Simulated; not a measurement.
## Structures of Cd$_{4}$Te$_{3}$Se: which is lowest?

Plane-wave DFT with scalar-relativistic PAW potentials, cutoff 420 eV, Γ-centred meshes chosen by cell and gap, Gaussian smearing with energies taken to zero width. Every cell was relaxed (cell and atoms) in a run of its own, within the symmetry of its start. Functional: PBE.

Relaxed structures (starts from databases or built by putting these elements on another compound's sites):
A. R3m, 8 atoms in the computed cell, a = 4.608 Å, c = 45.113 Å; sites (symmetry × multiplicity) Cd 3m × 3 + 3m × 3 + 3m × 3 + 3m × 3, Te 3m × 3 + 3m × 3 + 3m × 3, Se 3m × 3; start: database
B. Pmm2, 8 atoms in the computed cell, a = 4.608 Å, b = 9.219 Å, c = 6.501 Å; sites (symmetry × multiplicity) Cd m.. × 2 + mm2 × 1 + mm2 × 1, Te m.. × 2 + mm2 × 1, Se mm2 × 1; start: database

Rank them by energy. Could pressure change the order?

```csv
structure,group,E − E(lowest) (meV/atom),V (Å³/atom),gap on mesh (eV)
B,Pmm2,0.0,34.52,0.44
A,R3m,4.4,34.56,0.30
```

B is lowest, 4 meV/atom under A. The two lowest differ in volume by under 3 %, too little for a first-order estimate of what pressure does to that pair (other pairs aren't weighed here); with rigid cells even 3 % in favour of the higher one would need about 1 GPa. Other structures may lie lower than all of these, and vibrations aren't counted.

Spin-orbit coupling is left out, which matters for the bands of heavy elements.

Cost: of two timed runs behind this (PBE cell relaxation; inputs of 8 atoms), the shorter took 7.5 min of wall time and the longer 12 min, on 2 to 4 threads of Arm Neoverse V1 or Intel Xeon Platinum 8259CL (Skylake/Cascade Lake). Launch command of the longer: `dft run input.yaml --threads 4 --pin off --max-ram 9216MiB --backend cpu --events-out ev --progress --plain --runs-dir out`. The hosts were shared, so the times are rough. The program was a development build.
